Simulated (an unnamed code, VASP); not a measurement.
## ZnCdTe2: VASP beside the unnamed code

The input INCAR:

```
SYSTEM = ZnCdTe2
  ALGO = Fast
  EDIFF = 1E-7
  ENCUT = 520
  GGA = PE
  ISIF = 2
  ISMEAR = 0
  LASPH = .True.
  LCHARG = .True.
  LELF = .True.
  LREAL = .False.
  LVHAR = .True.
  LWAVE = .False.
  NBANDS = 26
  NELM = 100
  PREC = Accurate
  SIGMA = 0.02
```

Contents of KPOINTS:

```
k-points
0
Gamma
  9 9 9
  0 0 0
```

File POSCAR:

```
ZnCdTe2
1.0
    2.3094383185      1.3333548349      7.1290167225
   -2.3094383185      1.3333548349      7.1290167225
    0.0000000000     -2.6667096698      7.1290167225
Zn Cd Te
1 1 2
Direct
    0.5047573871      0.5047573871      0.5047573871
   -0.0009315202     -0.0009315202     -0.0009315202
    0.1293451525      0.1293451525      0.1293451525
    0.6168289807      0.6168289807      0.6168289807
```

Input for the unnamed code:

```yaml
crystal:
  lattice:
    - [2.3094383185, 1.3333548349, 7.1290167225]
    - [-2.3094383185, 1.3333548349, 7.1290167225]
    - [0.0, -2.6667096698, 7.1290167225]
  atoms:
    - { symbol: Zn, position: [0.5047573871, 0.5047573871, 0.5047573871] }
    - { symbol: Cd, position: [-0.0009315202, -0.0009315202, -0.0009315202] }
    - { symbol: Te, position: [0.1293451525, 0.1293451525, 0.1293451525] }
    - { symbol: Te, position: [0.6168289807, 0.6168289807, 0.6168289807] }
basis:
  ecutwfc: 420
kpoints:
  mp_grid: { grid: [9, 9, 9] }
hamiltonian:
  xc: pbe
scf:
  occupations: { method: gaussian, width: 0.02 }
output:
  forces: true
  stress: true
  eigenvalues: true
```

Alike in both runs: task single point; functional PBE; k mesh 9 × 9 × 9; occupations gaussian, width 0.02 eV; no spin polarisation.

|  | VASP | unnamed code |
| --- | --- | --- |
| version | VASP 6.6.1 | unnamed code |
| potentials or method | VASP PAW PBE potentials, release 64 (Zn, Cd, Te) | scalar-relativistic, plane waves, PAW |
| plane-wave cutoff (eV) | 520 | 420 |
| valence electrons in the cell | 36 | 64 |

The unnamed code gave:

* gap on the k mesh at the Fermi level (eV): 0.82
* least direct gap on the mesh (eV): 0.82
* pressure (GPa): 1.0
* largest component of the traceless stress (GPa): 5.13
* rms of the force components (eV/Å): 0.782

Task: What did VASP give for the same quantities?

Result: gap on the k mesh at the Fermi level (eV): 0.81; least direct gap on the mesh (eV): 0.81; pressure (GPa): 1.2; largest component of the traceless stress (GPa): 5.17; rms of the force components (eV/Å): 0.787.

Atom by atom the forces differ by 0.007 eV/Å (rms over components). The two sets of potentials don't hold the same shells in valence.

Caveats: spin-orbit coupling is left out, which moves the levels of the heavy elements; an odd mesh through Γ misses points on the zone boundary, where band edges often lie; forces of over 1 eV/Å show positions far from the minimum, so gaps and moduli don't describe the material at rest.
